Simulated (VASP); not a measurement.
# GeS2 (P4_2/nmc) in VASP: reference runs

Reference runs on GeS2: the cell as given and a disturbed copy.

Everything below comes from runs of VASP 6.6.1. Logs are shortened: lines on timing, memory, paths and dates and some standing lists are left out, and cuts for length are marked.

## 1. The structure

The structure is tetragonal, space group P4_2/nmc (No. 137). The conventional cell has a = 3.487 Å, b = 3.487 Å, c = 11.380 Å, α = 90.00°, β = 90.00°, γ = 90.00°. Ge (site symmetry -4m2) has 4 S at 2.24 Å as nearest neighbours. Around S (site symmetry 2mm) lie 2 Ge at 2.24 Å.

Measurements of this composition are mostly on another form, of space group No. 14.

## 2. Single point, PBE

File INCAR:

```
SYSTEM = GeS2
PREC     = Accurate       ! precision mode
ENCUT    = 520            ! plane-wave cutoff, eV
EDIFF    = 1E-7           ! SCF threshold, eV
ISMEAR   = -1             ! smearing method
SIGMA    = 0.05           ! smearing width, eV
LREAL    = .False.        ! projectors in reciprocal space
LASPH    = .True.         ! aspherical terms in the spheres
NELM     = 80             ! most SCF steps
ALGO     = Normal         ! electronic algorithm
ISIF     = 2              ! what is computed and relaxed
LWAVE    = .False.        ! write WAVECAR
LCHARG   = .True.         ! write CHGCAR
GGA      = PE             ! functional
LELF     = .True.         ! ELF
LVHAR    = .True.       
NBANDS   = 35             ! bands
```

File KPOINTS:

```
regular mesh
0
Gamma
  8 8 3
  0 0 0
```

File POSCAR:

```
GeS2
1.0
    3.4873495500      0.0000000000      0.0000000000
    0.0000000000      3.4873495500      0.0000000000
    0.0000000000      0.0000000000     11.3804262100
Ge S
2 4
Direct
    0.5000000000      0.5000000000      0.0000000000
    0.0000000000      0.0000000000      0.5000000000
    0.5000000000      0.0000000000      0.1234563400
    0.5000000000      0.0000000000      0.6234563400
    0.0000000000      0.5000000000      0.3765436600
    0.0000000000      0.5000000000      0.8765436600
```

Potentials or basis: VASP PAW PBE potentials, release 64 (Ge_d, S).

Launch:

```bash
> cat potpaw_PBE.64/Ge_d/POTCAR potpaw_PBE.64/S/POTCAR > POTCAR
> mpirun -np 1 vasp_std > vasp.out
```

OUTCAR:

```text
SYSTEM = GeS2
   PREC = Accurate
   ENCUT = 520
   EDIFF = 1E-7
   ISMEAR = -1
   LREAL = .False.
   LASPH = .True.
   NELM = 80
   ISIF = 2
   GGA = PE

 ion  position               nearest neighbor table
   1  0.500  0.500  0.000-   3 2.24   6 2.24   3 2.24   6 2.24
   2  0.000  0.000  0.500-   4 2.24   5 2.24   5 2.24   4 2.24
   3  0.500  0.000  0.123-   1 2.24   1 2.24
   4  0.500  0.000  0.623-   2 2.24   2 2.24
   5  0.000  0.500  0.377-   2 2.24   2 2.24
   6  0.000  0.500  0.877-   1 2.24   1 2.24

  LATTYP: Found a simple tetragonal cell.
 ALAT       =     3.4873495500
 C/A-ratio  =     3.2633454280

  Lattice vectors:

 A1 = (   3.4873495500,   0.0000000000,   0.0000000000)
 A2 = (   0.0000000000,   3.4873495500,   0.0000000000)
 A3 = (   0.0000000000,   0.0000000000,  11.3804262100)

Analysis of symmetry for initial positions (statically):
=====================================================================
 Subroutine PRICEL returns:
 Original cell was already a primitive cell.

 Routine SETGRP: Setting up the symmetry group for a
 simple tetragonal supercell.

 Subroutine GETGRP returns: Found 16 space group operations
 (whereof  8 operations were pure point group operations)
 out of a pool of 16 trial point group operations.

The static configuration has the point symmetry D_2d.
 The point group associated with its full space group is D_4h.

Analysis of symmetry for dynamics (positions and initial velocities):
=====================================================================
 Subroutine PRICEL returns:
 Original cell was already a primitive cell.

 Routine SETGRP: Setting up the symmetry group for a
 simple tetragonal supercell.

 Subroutine GETGRP returns: Found 16 space group operations
 (whereof  8 operations were pure point group operations)
 out of a pool of 16 trial point group operations.

The dynamic configuration has the point symmetry D_2d.
 The point group associated with its full space group is D_4h.

 Subroutine INISYM returns: Found 16 space group operations
 (whereof  8 operations are pure point group operations),
 and found     1 'primitive' translations

----------------------------------------------------------------------------------------

                                     Primitive cell

  volume of cell :     138.4043

  direct lattice vectors                    reciprocal lattice vectors
     3.487349550  0.000000000  0.000000000     0.286750722  0.000000000  0.000000000
     0.000000000  3.487349550  0.000000000     0.000000000  0.286750722  0.000000000
     0.000000000  0.000000000 11.380426210     0.000000000  0.000000000  0.087870171

  length of vectors
     3.487349550  3.487349550 11.380426210     0.286750722  0.286750722  0.087870171

  position of ions in fractional coordinates (direct lattice)
     0.500000000  0.500000000  0.000000000
     0.000000000  0.000000000  0.500000000
     0.500000000  0.000000000  0.123456340
     0.500000000  0.000000000  0.623456340
     0.000000000  0.500000000  0.376543660
     0.000000000  0.500000000  0.876543660

  ion indices of the primitive-cell ions
   primitive index   ion index
                 1           1
                 2           2
                 3           3
                 4           4
                 5           5
                 6           6

----------------------------------------------------------------------------------------

 KPOINTS: regular mesh

Automatic generation of k-mesh.
 Grid dimensions read from file:
 generate k-points for:    8    8    3

 Generating k-lattice:

  Cartesian coordinates                     Fractional coordinates (reciprocal lattice)
     0.035843840  0.000000000  0.000000000     0.125000000  0.000000000  0.000000000
     0.000000000  0.035843840  0.000000000     0.000000000  0.125000000  0.000000000
     0.000000000  0.000000000  0.029290057     0.000000000  0.000000000  0.333333333

  Length of vectors
     0.035843840  0.035843840  0.029290057

  Shift w.r.t. Gamma in fractional coordinates (k-lattice)
     0.000000000  0.000000000  0.000000000

 Subroutine IBZKPT returns following result:
 ===========================================

 Found     30 irreducible k-points:

 Following reciprocal coordinates:
            Coordinates               Weight
  0.000000  0.000000  0.000000      1.000000
  0.125000  0.000000  0.000000      4.000000
  0.250000  0.000000  0.000000      4.000000
  0.375000  0.000000  0.000000      4.000000
  0.500000  0.000000  0.000000      2.000000
  0.125000  0.125000  0.000000      4.000000
[... 22 lines left out ...]
  0.500000  0.375000  0.333333      8.000000
  0.500000  0.500000  0.333333      2.000000
   k-points           NKPTS =     30   k-points in BZ     NKDIM =     30   number of bands    NBANDS=     35
   number of dos      NEDOS =    301   number of ions     NIONS =      6
   total plane-waves  NPLWV =  70560
   dimension x,y,z NGX =    28 NGY =   28 NGZ =   90
   dimension x,y,z NGXF=    56 NGYF=   56 NGZF=  180
   ions per type =               2   4
   NGX,Y,Z   is equivalent  to a cutoff of  13.35, 13.35, 13.15 a.u.
   NGXF,Y,Z  is equivalent  to a cutoff of  26.70, 26.70, 26.29 a.u.
 SYSTEM =  GeS2
   PREC   = accura    normal or accurate (medium, high low for compatibility)
   ISTART =      0    job   : 0-new  1-cont  2-samecut
   ICHARG =      2    charge: 1-file 2-atom 10-const
   ISPIN  =      1    spin polarized calculation?
   LNONCOLLINEAR =      F non collinear calculations
   LSORBIT =      F    spin-orbit coupling
   LASPH  =      T    aspherical Exc in radial PAW
   ENCUT  =  520.0 eV  38.22 Ry    6.18 a.u.   6.48  6.48 21.16*2*pi/ulx,y,z
   NELM   =     80;   NELMIN=  2; NELMDL= -5     # of ELM steps
   EDIFF  = 0.1E-06   stopping-criterion for ELM
   LREAL  =      F    real-space projection
   EDIFFG = 0.1E-05   stopping-criterion for IOM
   NSW    =      0    number of steps for IOM
   IBRION =     -1    ionic relax: 0-MD 1-quasi-New 2-CG
   NFREE  =      0    steps in history (QN), initial steepest desc. (CG)
   ISIF   =      2    stress and relaxation
   ISYM   =      2    0-nonsym 1-usesym 2-fastsym
   POTIM  = 0.5000    time-step for ionic-motion
   TEBEG  =    0.0;   TEEND  =   0.0 temperature during run
   PSTRESS=    0.0 pullay stress
   NELECT =      52.0000    total number of electrons
   NUPDOWN=      -1.0000    fix difference up-down
   EMIN   =  10.00;   EMAX   =-10.00  energy-range for DOS
   EFERMI =   0.00;   METHOD = LEGACY
   ISMEAR =    -1;   SIGMA  =   0.05  broadening in eV -4-tet -1-fermi 0-gaus
   EFERMI_NEDOS =   21; number of points for ismear=-14 and -15
   IALGO  =     38    algorithm
   IMIX   =      4    mixing-type and parameters
     AMIX     =   0.40;   BMIX     =  1.00
     AMIX_MAG =   1.60;   BMIX_MAG =  1.00
  volume/ion in A,a.u.               =      23.07       155.67
  Fermi-wavevector in a.u.,A,eV,Ry     =   1.181298  2.232329 18.986452  1.395465
  Thomas-Fermi vector in A             =   2.317574
   LORBIT       =      0    0 simple, 1 ext, 2 COOP (PROOUT), +10 PAW based schemes
   GGA     = PE    functional components
   LHFCALC =     F    Hartree Fock is set to
   AEXX    =    0.0000 exact exchange contribution
   IVDW    =     0    specifies the selected vdW correction
   LEPSILON=     F    determine dielectric tensor
   LRPA    =     F    only Hartree local field effects (RPA)
 non-spin polarized calculation
  energy-cutoff  :      520.00
  volume of cell :      138.40
 maximum number of plane-waves:      3779
 NGX is ok and might be reduce to    28
   NGX = 13   NGY = 13   NGZ = 43

 number of electron      51.9999985 magnetization

 Free energy of the ion-electron system (eV)
  ---------------------------------------------------
  ext. energy  EPLUGINS =         0.00000000
  ---------------------------------------------------
  free energy    TOTEN  =       -27.17681984 eV

  energy without entropy =      -27.17681929  energy(sigma->0) =      -27.17681956

 E-fermi :   3.9470     XC(G=0):  -9.0940

 val. band max:        3.2787420554   @ k =   0.5000   0.0000   0.0000
 cond. band min:       4.4523790142   @ k =   0.0000   0.0000   0.0000
 fundamental gap:      1.1736369588
 Fermi energy:         3.9470153390

 k-point     1 :       0.0000    0.0000    0.0000
  band No.  band energies     occupation
      1     -21.7855      2.00000
      2     -21.7854      2.00000
      3     -21.7711      2.00000
      4     -21.7711      2.00000
      5     -21.7711      2.00000
      6     -21.7711      2.00000
[... 27 lines left out ...]
     34       9.5869      0.00000
     35       9.6059      0.00000

 k-point     2 :       0.1250    0.0000    0.0000
  band No.  band energies     occupation
      1     -21.7839      2.00000
      2     -21.7838      2.00000
      3     -21.7719      2.00000
      4     -21.7719      2.00000
      5     -21.7709      2.00000
      6     -21.7709      2.00000
[... 27 lines left out ...]
     34       9.4373      0.00000
     35       9.6679      0.00000

 k-point     3 :       0.2500    0.0000    0.0000
  band No.  band energies     occupation
      1     -21.7847      2.00000
      2     -21.7846      2.00000
      3     -21.7706      2.00000
      4     -21.7706      2.00000
      5     -21.7702      2.00000
      6     -21.7702      2.00000
[... 27 lines left out ...]
     34       9.0919      0.00000
     35      10.5192      0.00000
[... 951 lines left out ...]
 k-point    29 :       0.5000    0.3750    0.3333
  band No.  band energies     occupation
      1     -21.7899      2.00000
      2     -21.7899      2.00000
      3     -21.7873      2.00000
      4     -21.7873      2.00000
      5     -21.7375      2.00000
      6     -21.7375      2.00000
[... 27 lines left out ...]
     34       9.8062      0.00000
     35      11.2540      0.00000

 k-point    30 :       0.5000    0.5000    0.3333
  band No.  band energies     occupation
      1     -21.7897      2.00000
      2     -21.7897      2.00000
      3     -21.7897      2.00000
      4     -21.7897      2.00000
      5     -21.7354      2.00000
      6     -21.7354      2.00000
[... 27 lines left out ...]
     34       9.5639      0.00000
     35      11.6964      0.00000

------------------------ aborting loop because EDIFF is reached ----------------------------------------

  FORCE on cell =-STRESS in cart. coord.  units (eV):
  Direction    XX          YY          ZZ          XY          YZ          ZX
  --------------------------------------------------------------------------------------
  -------------------------------------------------------------------------------------
  Total        1.7156956      1.7156956      2.3831415      0.0000000      0.0000000      0.0000000
  in kB       19.8610106     19.8610106     27.5874094      0.0000000      0.0000000      0.0000000
  external PRESSURE =      22.4364769 kB  Pullay stress =       0.0000000 kB

 VOLUME and BASIS-vectors are now :
 -----------------------------------------------------------------------------
  energy-cutoff  :      520.00
  volume of cell :      138.40
      direct lattice vectors                 reciprocal lattice vectors
     3.487349550  0.000000000  0.000000000     0.286750722  0.000000000  0.000000000
     0.000000000  3.487349550  0.000000000     0.000000000  0.286750722  0.000000000
     0.000000000  0.000000000 11.380426210     0.000000000  0.000000000  0.087870171

 POSITION                                       TOTAL-FORCE (eV/Angst)
 -----------------------------------------------------------------------------------
      1.74367      1.74367      0.00000         0.000000      0.000000     -0.000000
      0.00000      0.00000      5.69021        -0.000000     -0.000000     -0.000000
      1.74367      0.00000      1.40499        -0.000000      0.000000      0.270791
      1.74367      0.00000      7.09520        -0.000000     -0.000000      0.270791
      0.00000      1.74367      4.28523        -0.000000     -0.000000     -0.270791
      0.00000      1.74367      9.97544        -0.000000      0.000000     -0.270791
 -----------------------------------------------------------------------------------
    total drift:                                0.000000      0.000000      0.000000

  FREE ENERGIE OF THE ION-ELECTRON SYSTEM (eV)
  ---------------------------------------------------
  free  energy   TOTEN  =       -27.1768198388 eV

  energy  without entropy=      -27.1768192865  energy(sigma->0) =      -27.17681956
```

Wall time 2.3 min (1 thread of Intel Xeon Platinum 8488C (Sapphire Rapids), shared host); peak memory 0.29 GiB.

What came out:

```yaml
Free_energy: -27.1768 eV
Pressure: 2.2 GPa
Largest_force: 0.271 eV/Å
Band_gap_on_the_k_mesh: 1.17 eV, indirect (least direct gap 1.41 eV)
```

Forces in eV/Å, atoms in the order of the input:
```
Ge   0.000  0.000  0.000
Ge   0.000  0.000  0.000
S    0.000  0.000  0.271
S    0.000  0.000  0.271
S    0.000  0.000 -0.271
S    0.000  0.000 -0.271
```

Caveat: an odd mesh through Γ misses points on the zone boundary, where band edges often lie; this functional lacks dispersion, which binds the layers, so the pressure and a relaxed spacing across them are unreliable.

## 3. Single point, PBE (atoms moved at random, drawn with an rms of 0.05 Å)

File INCAR:

```
SYSTEM = GeS2
  PREC = Accurate
  ENCUT = 520
  EDIFF = 1E-7
  ISMEAR = -1
  SIGMA = 0.05
  LREAL = .FALSE.
  LASPH = .TRUE.
  NELM = 80
  ALGO = Normal
  ISIF = 2
  LWAVE = .FALSE.
  LCHARG = .FALSE.
  GGA = PE
  NBANDS = 35
```

File KPOINTS:

```
regular mesh
0
G
  8 8 3
  0 0 0
```

File POSCAR:

```
GeS2
1.0
    3.4873495500      0.0000000000      0.0000000000
    0.0000000000      3.4873495500      0.0000000000
    0.0000000000      0.0000000000     11.3804262100
Ge S
2 4
Direct
    0.4943740000      0.5018870000     -0.0016620000
   -0.0007480000     -0.0175760000      0.5030250000
    0.5026510000      0.0054020000      0.1259410000
    0.4976930000      0.0079300000      0.6262250000
   -0.0061800000      0.4964330000      0.3759530000
   -0.0052950000      0.5127610000      0.8779750000
```

Potentials or basis: VASP PAW PBE potentials, release 64 (Ge_d, S).

Launch:

```bash
> cat potpaw_PBE.64/Ge_d/POTCAR potpaw_PBE.64/S/POTCAR > POTCAR
> mpirun -np 1 vasp_std > vasp.out
```

It took 7 min on 1 thread of Intel Xeon Platinum 8488C (Sapphire Rapids), shared host; peak memory 0.49 GiB.

The run converged. Its results:

- Free energy: -27.1440 eV
- Pressure: 1.7 GPa
- Largest force: 1.048 eV/Å
- Band gap on the k mesh: 0.98 eV, indirect (least direct gap 1.27 eV)

Forces on the atoms (eV/Å):
```
Ge   0.033  0.092  1.044
Ge  -0.061  0.394 -0.502
S   -0.048 -0.069 -0.322
S    0.035 -0.069  0.261
S    0.028 -0.321  0.238
S    0.013 -0.026 -0.719
```

Stress tensor (GPa, compression positive):
```
 2.58  0.01 -0.08
 0.01  0.82  0.36
-0.08  0.36  1.66
```

Levels at points of the mesh, in eV from the valence-band top:
```csv
k point,band 22,band 23,band 24,band 25,band 26,band 27,band 28,band 29,band 30,band 31
"(0.00, 0.00, 0.00)",-1.36,-0.78,-0.62,-0.46,-0.29,0.98,1.71,2.03,2.09,5.39
"(0.50, 0.00, 0.00)",-2.46,-1.91,-1.85,-0.30,-0.22,1.58,1.65,4.29,4.42,4.70
"(0.00, 0.50, 0.00)",-2.79,-1.90,-1.87,-0.05,0.00,1.45,1.49,4.13,4.21,4.91
"(0.50, 0.50, 0.00)",-3.29,-3.09,-3.02,-1.91,-1.90,1.76,1.83,2.54,2.63,3.73
```

Caveat: an odd mesh through Γ misses points on the zone boundary, where band edges often lie.
